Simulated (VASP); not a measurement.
# GaN (Fm-3m) in VASP: reference runs

Aim: a first look at GaN with PBE, on the cell as given and on a disturbed one, then over a range of volumes.

All numbers are computed with VASP 6.6.1; they aren't measurements. Logs are shortened: lines on timing, memory, paths and dates and some standing lists are left out, and cuts for length are marked.

## 1. Starting point

The structure is cubic, space group Fm-3m (No. 225). The conventional cell has a = 4.270 Å, b = 4.270 Å, c = 4.270 Å, α = 90.00°, β = 90.00°, γ = 90.00°. Around Ga (site symmetry m-3m) lie 6 N at 2.14 Å. N (site symmetry m-3m) has 6 Ga at 2.14 Å as nearest neighbours.

Measurements of this composition are mostly on another form, of space group No. 186.

## 2. Single point, PBE

Input file INCAR:

```
SYSTEM = GaN
PREC = Accurate ; ENCUT = 520
EDIFF = 1E-7 ; ISMEAR = -1
SIGMA = 0.05 ; LREAL = .FALSE.
LASPH = .TRUE. ; NELM = 60
ALGO = Normal ; ISIF = 2
LWAVE = .FALSE. ; LCHARG = .FALSE.
GGA = PE ; NBANDS = 16
```

Input file KPOINTS:

```
regular mesh
0
G
  11 11 11
  0 0 0
```

Input file POSCAR:

```
GaN
1.0
    0.0000000000      2.1352350000      2.1352350000
    2.1352350000      0.0000000000      2.1352350000
    2.1352350000      2.1352350000      0.0000000000
Ga N
1 1
Direct
    0.0000000000      0.0000000000      0.0000000000
    0.5000000000      0.5000000000      0.5000000000
```

Potentials or basis: VASP PAW PBE potentials, release 64 (Ga_d, N).

Started as:

```sh
> cat potpaw_PBE.64/Ga_d/POTCAR potpaw_PBE.64/N/POTCAR > POTCAR
> mpirun -np 1 vasp_std > vasp.out
```

OUTCAR:

```text
SYSTEM = GaN
   PREC = Accurate
   ENCUT = 520
   EDIFF = 1E-7
   ISMEAR = -1
   LREAL = .FALSE.
   LASPH = .TRUE.
   NELM = 60
   ISIF = 2
   GGA = PE

 ion  position               nearest neighbor table
   1  0.000  0.000  0.000-   2 2.14   2 2.14   2 2.14   2 2.14   2 2.14   2 2.14
   2  0.500  0.500  0.500-   1 2.14   1 2.14   1 2.14   1 2.14   1 2.14   1 2.14

  LATTYP: Found a face centered cubic cell.
 ALAT       =     4.2704700000

  Lattice vectors:

 A1 = (   0.0000000000,   2.1352350000,   2.1352350000)
 A2 = (   2.1352350000,   0.0000000000,   2.1352350000)
 A3 = (   2.1352350000,   2.1352350000,   0.0000000000)

Analysis of symmetry for initial positions (statically):
=====================================================================
 Subroutine PRICEL returns:
 Original cell was already a primitive cell.

 Routine SETGRP: Setting up the symmetry group for a
 face centered cubic supercell.

 Subroutine GETGRP returns: Found 48 space group operations
 (whereof 48 operations were pure point group operations)
 out of a pool of 48 trial point group operations.

The static configuration has the point symmetry O_h .

Analysis of symmetry for dynamics (positions and initial velocities):
=====================================================================
 Subroutine PRICEL returns:
 Original cell was already a primitive cell.

 Routine SETGRP: Setting up the symmetry group for a
 face centered cubic supercell.

 Subroutine GETGRP returns: Found 48 space group operations
 (whereof 48 operations were pure point group operations)
 out of a pool of 48 trial point group operations.

The dynamic configuration has the point symmetry O_h .

 Subroutine INISYM returns: Found 48 space group operations
 (whereof 48 operations are pure point group operations),
 and found     1 'primitive' translations

----------------------------------------------------------------------------------------

                                     Primitive cell

  volume of cell :      19.4700

  direct lattice vectors                    reciprocal lattice vectors
     0.000000000  2.135235000  2.135235000    -0.234166263  0.234166263  0.234166263
     2.135235000  0.000000000  2.135235000     0.234166263 -0.234166263  0.234166263
     2.135235000  2.135235000  0.000000000     0.234166263  0.234166263 -0.234166263

  length of vectors
     3.019678296  3.019678296  3.019678296     0.405587864  0.405587864  0.405587864

  position of ions in fractional coordinates (direct lattice)
     0.000000000  0.000000000  0.000000000
     0.500000000  0.500000000  0.500000000

  ion indices of the primitive-cell ions
   primitive index   ion index
                 1           1
                 2           2

----------------------------------------------------------------------------------------

 KPOINTS: regular mesh

Automatic generation of k-mesh.
 Grid dimensions read from file:
 generate k-points for:   11   11   11

 Generating k-lattice:

  Cartesian coordinates                     Fractional coordinates (reciprocal lattice)
    -0.021287842  0.021287842  0.021287842     0.090909091  0.000000000  0.000000000
     0.021287842 -0.021287842  0.021287842     0.000000000  0.090909091  0.000000000
     0.021287842  0.021287842 -0.021287842     0.000000000  0.000000000  0.090909091

  Length of vectors
     0.036871624  0.036871624  0.036871624

  Shift w.r.t. Gamma in fractional coordinates (k-lattice)
     0.000000000  0.000000000  0.000000000

 Subroutine IBZKPT returns following result:
 ===========================================

 Found     56 irreducible k-points:

 Following reciprocal coordinates:
            Coordinates               Weight
  0.000000  0.000000  0.000000      1.000000
  0.090909  0.000000  0.000000      8.000000
  0.181818  0.000000  0.000000      8.000000
  0.272727  0.000000  0.000000      8.000000
  0.363636  0.000000  0.000000      8.000000
  0.454545  0.000000  0.000000      8.000000
[... 16 lines left out ...]
 -0.272727  0.181818  0.000000     24.000000
 -0.181818  0.181818  0.000000     12.000000
 [... further k-points ...]
   k-points           NKPTS =     56   k-points in BZ     NKDIM =     56   number of bands    NBANDS=     16
   number of dos      NEDOS =    301   number of ions     NIONS =      2
   total plane-waves  NPLWV =  13824
   dimension x,y,z NGX =    24 NGY =   24 NGZ =   24
   dimension x,y,z NGXF=    48 NGYF=   48 NGZF=   48
   ions per type =               1   1
   NGX,Y,Z   is equivalent  to a cutoff of  13.21, 13.21, 13.21 a.u.
   NGXF,Y,Z  is equivalent  to a cutoff of  26.43, 26.43, 26.43 a.u.
 SYSTEM =  GaN
   PREC   = accura    normal or accurate (medium, high low for compatibility)
   ISTART =      0    job   : 0-new  1-cont  2-samecut
   ICHARG =      2    charge: 1-file 2-atom 10-const
   ISPIN  =      1    spin polarized calculation?
   LNONCOLLINEAR =      F non collinear calculations
   LSORBIT =      F    spin-orbit coupling
   LASPH  =      T    aspherical Exc in radial PAW
   ENCUT  =  520.0 eV  38.22 Ry    6.18 a.u.   5.61  5.61  5.61*2*pi/ulx,y,z
   NELM   =     60;   NELMIN=  2; NELMDL= -5     # of ELM steps
   EDIFF  = 0.1E-06   stopping-criterion for ELM
   LREAL  =      F    real-space projection
   EDIFFG = 0.1E-05   stopping-criterion for IOM
   NSW    =      0    number of steps for IOM
   IBRION =     -1    ionic relax: 0-MD 1-quasi-New 2-CG
   NFREE  =      0    steps in history (QN), initial steepest desc. (CG)
   ISIF   =      2    stress and relaxation
   ISYM   =      2    0-nonsym 1-usesym 2-fastsym
   POTIM  = 0.5000    time-step for ionic-motion
   TEBEG  =    0.0;   TEEND  =   0.0 temperature during run
   PSTRESS=    0.0 pullay stress
   NELECT =      18.0000    total number of electrons
   NUPDOWN=      -1.0000    fix difference up-down
   EMIN   =  10.00;   EMAX   =-10.00  energy-range for DOS
   EFERMI =   0.00;   METHOD = LEGACY
   ISMEAR =    -1;   SIGMA  =   0.05  broadening in eV -4-tet -1-fermi 0-gaus
   EFERMI_NEDOS =   21; number of points for ismear=-14 and -15
   IALGO  =     38    algorithm
   IMIX   =      4    mixing-type and parameters
     AMIX     =   0.40;   BMIX     =  1.00
     AMIX_MAG =   1.60;   BMIX_MAG =  1.00
  volume/ion in A,a.u.               =       9.74        65.70
  Fermi-wavevector in a.u.,A,eV,Ry     =   1.594814  3.013761 34.605481  2.543431
  Thomas-Fermi vector in A             =   2.692830
   LORBIT       =      0    0 simple, 1 ext, 2 COOP (PROOUT), +10 PAW based schemes
   GGA     = PE    functional components
   LHFCALC =     F    Hartree Fock is set to
   AEXX    =    0.0000 exact exchange contribution
   IVDW    =     0    specifies the selected vdW correction
   LEPSILON=     F    determine dielectric tensor
   LRPA    =     F    only Hartree local field effects (RPA)
 non-spin polarized calculation
  energy-cutoff  :      520.00
  volume of cell :       19.47
 maximum number of plane-waves:       534
   NGX = 11   NGY = 11   NGZ = 11

 number of electron      18.0000005 magnetization

 Free energy of the ion-electron system (eV)
  ---------------------------------------------------
  ext. energy  EPLUGINS =         0.00000000
  ---------------------------------------------------
  free energy    TOTEN  =       -11.20668666 eV

  energy without entropy =      -11.20662948  energy(sigma->0) =      -11.20665807

 E-fermi :   7.8330     XC(G=0): -12.9044

 val. band max:        7.5260798118   @ k =  -0.1818   0.1818   0.0000
 cond. band min:       8.0668874415   @ k =   0.4545   0.4545   0.0000
 fundamental gap:      0.5408076297
 Fermi energy:         7.8329863846

 k-point     1 :       0.0000    0.0000    0.0000
  band No.  band energies     occupation
      1      -9.4813      2.00000
      2      -6.4856      2.00000
      3      -6.4856      2.00000
      4      -6.4856      2.00000
      5      -6.3985      2.00000
      6      -6.3985      2.00000
[... 8 lines left out ...]
     15      22.8978      0.00000
     16      22.8978      0.00000

 k-point     2 :       0.0909    0.0000    0.0000
  band No.  band energies     occupation
      1      -9.3254      2.00000
      2      -6.4911      2.00000
      3      -6.4777      2.00000
      4      -6.4777      2.00000
      5      -6.4083      2.00000
      6      -6.4083      2.00000
[... 8 lines left out ...]
     15      23.1276      0.00000
     16      23.1276      0.00000

 k-point     3 :       0.1818    0.0000    0.0000
  band No.  band energies     occupation
      1      -8.8711      2.00000
      2      -6.5054      2.00000
      3      -6.4885      2.00000
      4      -6.4885      2.00000
      5      -6.4022      2.00000
      6      -6.4022      2.00000
[... 8 lines left out ...]
     15      24.0334      0.00000
     16      24.0334      0.00000

 k-point     4 :       0.2727    0.0000    0.0000
  band No.  band energies     occupation
      1      -8.1685      2.00000
      2      -6.5390      2.00000
      3      -6.5390      2.00000
      4      -6.5227      2.00000
      5      -6.3570      2.00000
      6      -6.3570      2.00000
[... 8 lines left out ...]
     15      25.5251      0.00000
     16      25.5252      0.00000
[... 324 lines left out ...]
 k-point    22 :      -0.3636    0.1818    0.0000
  band No.  band energies     occupation
      1      -7.3534      2.00000
      2      -6.5816      2.00000
      3      -6.5671      2.00000
      4      -6.4379      2.00000
      5      -6.3074      2.00000
      6      -5.4361      2.00000
[... 8 lines left out ...]
     15      27.2385      0.00000
     16      27.7317      0.00000

 k-point    23 :      -0.2727    0.1818    0.0000
  band No.  band energies     occupation
      1      -7.5638      2.00000
      2      -6.5635      2.00000
      3      -6.5603      2.00000
      4      -6.4894      2.00000
      5      -6.3566      2.00000
      6      -5.9105      2.00000
[... 8 lines left out ...]
     15      26.1483      0.00000
     16      28.3357      0.00000

 k-point    24 :      -0.1818    0.1818    0.0000
  band No.  band energies     occupation
      1      -8.0462      2.00000
      2      -6.5365      2.00000
      3      -6.5342      2.00000
      4      -6.5177      2.00000
      5      -6.4019      2.00000
      6      -6.1910      2.00000
[... 8 lines left out ...]
     15      25.4450      0.00000
     16      27.6276      0.00000

 [... further k-points ...]

------------------------ aborting loop because EDIFF is reached ----------------------------------------

  FORCE on cell =-STRESS in cart. coord.  units (eV):
  Direction    XX          YY          ZZ          XY          YZ          ZX
  --------------------------------------------------------------------------------------
  -------------------------------------------------------------------------------------
  Total        0.0511026      0.0511026      0.0511026      0.0000000      0.0000000      0.0000000
  in kB        4.2051997      4.2051997      4.2051997      0.0000000      0.0000000      0.0000000
  external PRESSURE =       4.2051997 kB  Pullay stress =       0.0000000 kB

 VOLUME and BASIS-vectors are now :
 -----------------------------------------------------------------------------
  energy-cutoff  :      520.00
  volume of cell :       19.47
      direct lattice vectors                 reciprocal lattice vectors
     0.000000000  2.135235000  2.135235000    -0.234166263  0.234166263  0.234166263
     2.135235000  0.000000000  2.135235000     0.234166263 -0.234166263  0.234166263
     2.135235000  2.135235000  0.000000000     0.234166263  0.234166263 -0.234166263

 POSITION                                       TOTAL-FORCE (eV/Angst)
 -----------------------------------------------------------------------------------
      0.00000      0.00000      0.00000         0.000000      0.000000      0.000000
      2.13524      2.13524      2.13524         0.000000      0.000000      0.000000
 -----------------------------------------------------------------------------------
    total drift:                                0.000000     -0.000000     -0.000000

  FREE ENERGIE OF THE ION-ELECTRON SYSTEM (eV)
  ---------------------------------------------------
  free  energy   TOTEN  =       -11.2066866640 eV

  energy  without entropy=      -11.2066294823  energy(sigma->0) =      -11.20665807
```

Wall time 14 s (1 thread of Intel Xeon Platinum 8375C at 2.90GHz (Ice Lake), shared host); peak memory 0.14 GiB.

What came out:

```
Free energy            : -11.2067 eV
Pressure               : 0.4 GPa
Band gap on the k mesh : 0.54 eV, indirect (least direct gap 2.37 eV)
```

Caveat: an odd mesh through Γ misses points on the zone boundary, where band edges often lie.

## 3. Single point, PBE (atoms moved at random, drawn with an rms of 0.05 Å)

Input file INCAR:

```
SYSTEM = GaN
PREC     = Accurate       ! precision mode
ENCUT    = 520            ! plane-wave cutoff, eV
EDIFF    = 1E-7           ! SCF threshold, eV
ISMEAR   = -1             ! smearing method
SIGMA    = 0.05           ! smearing width, eV
LREAL    = .False.        ! projectors in reciprocal space
LASPH    = .True.         ! aspherical terms in the spheres
NELM     = 100            ! most SCF steps
ALGO     = Normal         ! electronic algorithm
ISIF     = 2              ! what is computed and relaxed
LWAVE    = .False.        ! write WAVECAR
LCHARG   = .True.         ! write CHGCAR
GGA      = PE             ! functional
LELF     = .True.         ! ELF
LVHAR    = .True.       
NBANDS   = 16             ! bands
```

Input file KPOINTS:

```
regular mesh
0
Gamma
  11 11 11
  0 0 0
```

Input file POSCAR:

```
GaN
1.0
    0.0000000000      2.1352350000      2.1352350000
    2.1352350000      0.0000000000      2.1352350000
    2.1352350000      2.1352350000      0.0000000000
Ga N
1 1
Direct
   -0.0091170000      0.0127030000      0.0004560000
    0.5039650000      0.4769210000      0.5061920000
```

Potentials or basis: VASP PAW PBE potentials, release 64 (Ga_d, N).

Started as:

```sh
> cat potpaw_PBE.64/Ga_d/POTCAR potpaw_PBE.64/N/POTCAR > POTCAR
> mpirun -np 1 vasp_std > vasp.out
```

Run time: 2.7 min. Hardware: 1 thread of Intel Xeon Platinum 8375C at 2.90GHz (Ice Lake), shared host; peak memory 0.31 GiB.

Results (log left out):

```
Free energy            : -11.1989 eV
Pressure               : 1.3 GPa
Largest force          : 0.177 eV/Å
Band gap on the k mesh : 0.56 eV, indirect (least direct gap 2.33 eV)
```

Forces on the atoms (eV/Å):
```
Ga  -0.130  0.075 -0.093
N    0.130 -0.075  0.093
```

Stress tensor (GPa, compression positive):
```
 1.85 -0.03  0.03
-0.03  0.80 -0.02
 0.03 -0.02  1.11
```

Levels at points of the mesh, in eV from the valence-band top:
| k point | band 5 | band 6 | band 7 | band 8 | band 9 | band 10 | band 11 | band 12 | band 13 | band 14 |
| --- | --- | --- | --- | --- | --- | --- | --- | --- | --- | --- |
| (0.00, 0.00, 0.00) | -13.92 | -13.92 | -0.49 | -0.48 | -0.45 | 1.88 | 14.23 | 14.39 | 14.49 | 15.46 |

Caveat: an odd mesh through Γ misses points on the zone boundary, where band edges often lie.

## 4. Equation of state, PBE, 9.15 Å³/atom (volume scaled by 0.94)

Input file INCAR:

```
ALGO = Normal
EDIFF = 1E-7
ENCUT = 520
GGA = PE
ISIF = 2
ISMEAR = -1
LASPH = True
LCHARG = False
LREAL = False
LWAVE = False
NBANDS = 16
NELM = 80
PREC = Accurate
SIGMA = 0.05
```

Input file KPOINTS:

```
k-points
0
Gamma
  11 11 11
```

Input file POSCAR:

```
GaN
1.0
    0.0000000000      2.0916465448      2.0916465448
    2.0916465448      0.0000000000      2.0916465448
    2.0916465448      2.0916465448      0.0000000000
Ga N
1 1
Direct
    0.0000000000      0.0000000000      0.0000000000
    0.5000000000      0.5000000000      0.5000000000
```

Started as:

```sh
> cat potpaw_PBE.64/Ga_d/POTCAR potpaw_PBE.64/N/POTCAR > POTCAR
> mpirun -np 1 vasp_std > vasp.out
```

It took 21 s on 1 thread of Intel Xeon Platinum 8375C at 2.90GHz (Ice Lake), shared host; peak memory 0.15 GiB.

It converged, with:

* Free energy: -11.1511 eV
* Pressure: 15.4 GPa
* Band gap on the k mesh: 0.93 eV, indirect (least direct gap 3.14 eV)

Caveat: an odd mesh through Γ misses points on the zone boundary, where band edges often lie.

## 5. Equation of state, PBE, 9.35 Å³/atom (volume scaled by 0.96)

Input file INCAR:

```
  PREC = Accurate
  ENCUT = 520
  EDIFF = 1E-7
  ISMEAR = -1
  SIGMA = 0.05
  LREAL = False
  LASPH = True
  NELM = 60
  ALGO = Normal
  ISIF = 2
  LWAVE = False
  LCHARG = False
  GGA = PE
  NBANDS = 16
```

Input file KPOINTS:

```
regular mesh
0
Gamma
  11 11 11
```

Input file POSCAR:

```
GaN
1.0
    0.0000000000      2.1063769354      2.1063769354
    2.1063769354      0.0000000000      2.1063769354
    2.1063769354      2.1063769354      0.0000000000
Ga N
1 1
Direct
    0.0000000000      0.0000000000      0.0000000000
    0.5000000000      0.5000000000      0.5000000000
```

Started as:

```sh
> cat potpaw_PBE.64/Ga_d/POTCAR potpaw_PBE.64/N/POTCAR > POTCAR
> mpirun -np 1 vasp_std > vasp.out
```

Wall time 22 s (1 thread of Intel Xeon Platinum 8375C at 2.90GHz (Ice Lake), shared host); peak memory 0.14 GiB.

The run converged. Its results:

```
Free energy            : -11.1820 eV
Pressure               : 9.9 GPa
Band gap on the k mesh : 0.80 eV, indirect (least direct gap 2.87 eV)
```

Caveat: an odd mesh through Γ misses points on the zone boundary, where band edges often lie.

## 6. Equation of state, PBE, 9.54 Å³/atom (volume scaled by 0.98)

Input file INCAR:

```
SYSTEM = GaN
  PREC = Accurate
  ENCUT = 520
  EDIFF = 1E-7
  ISMEAR = -1
  SIGMA = 0.05
  LREAL = .FALSE.
  LASPH = .TRUE.
  NELM = 60
  ALGO = Normal
  ISIF = 2
  LWAVE = .FALSE.
  LCHARG = .FALSE.
  GGA = PE
  NBANDS = 16
```

Input file KPOINTS:

```
regular mesh
0
G
  11 11 11
  0 0 0
```

Input file POSCAR:

```
GaN
1.0
    0.0000000000      2.1209041320      2.1209041320
    2.1209041320      0.0000000000      2.1209041320
    2.1209041320      2.1209041320      0.0000000000
Ga N
1 1
Direct
    0.0000000000      0.0000000000      0.0000000000
    0.5000000000      0.5000000000      0.5000000000
```

Potentials or basis: VASP PAW PBE potentials, release 64 (Ga_d, N).

Started as:

```sh
> cat potpaw_PBE.64/Ga_d/POTCAR potpaw_PBE.64/N/POTCAR > POTCAR
> mpirun -np 1 vasp_std > vasp.out
```

Run time: 22 s. Hardware: 1 thread of Intel Xeon Platinum 8375C at 2.90GHz (Ice Lake), shared host; peak memory 0.14 GiB.

It converged, with:

| Item | Value |
| --- | --- |
| Free energy | -11.2001 eV |
| Pressure | 4.9 GPa |
| Band gap on the k mesh | 0.67 eV, indirect (least direct gap 2.61 eV) |

Caveat: an odd mesh through Γ misses points on the zone boundary, where band edges often lie.

[end of part 1 of 2]
